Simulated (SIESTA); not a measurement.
**TiAs in SIESTA: the effect of Hubbard term**

Crystal: TiAs.

```
As Ti
1.0
     3.68019    0.00000    0.00000
    -1.84009    3.18714    0.00000
     0.00000    0.00000    6.02367
As Ti
2 2
Direct
  0.33333 0.66667 0.25000
  0.66667 0.33333 0.75000
  0.00000 0.00000 0.00000
  0.00000 0.00000 0.50000
```

The cell is a database's computed one.

Alike in all runs:

```yaml
Program: SIESTA 5.4.2
Task: density of states
Functional: PBEsol
Potentials_or_basis: PseudoDojo 0.4 standard (PBEsol files)
Basis: DZP (energy shift 0.003 Ry; two zetas on semicore shells)
Grid_cutoff: 800 Ry
Energy_shift: 0.003 Ry
k_mesh: 6 × 6 × 4
Occupations: fermi-dirac, width 0.05 eV
Spin: no spin polarisation
Hubbard_projector_method: 1
U_from_the_first_cycle: yes
broadening_eV: 0.1 eV
window_from_eV: -10 eV
window_to_eV: 15 eV
energy_points: 201
```

```csv
Hubbard term,pressure (GPa)
none,-1.9
Ti d U = 2 eV,1.0
Ti d U = 4 eV,4.3
Ti d U = 6 eV,?
```

**Question.** What does the run with Hubbard term Ti d U = 6 eV give?

**Answer.** Pressure 8.6 GPa.

Worked out: A straight line through the other rows of the pressure, of slope 1.55 GPa per eV, extrapolates to 7.3 GPa, against the run's 8.6.

Caveats: the basis of atomic orbitals isn't converged, which shifts pressures, moduli and gaps; U without spin polarisation on a metal has little footing (some runs); the U is typed as a test and isn't derived for this compound (some runs).

Timing: 4 timed runs behind this (inputs of 4 atoms) needed 88 s to 7.3 min of wall time each, on one thread of Intel Xeon 6975P-C (Granite Rapids). Launch command of the longest: `siesta < TiAs.fdf > TiAs.out 2>&1`. The hosts were shared with other jobs.
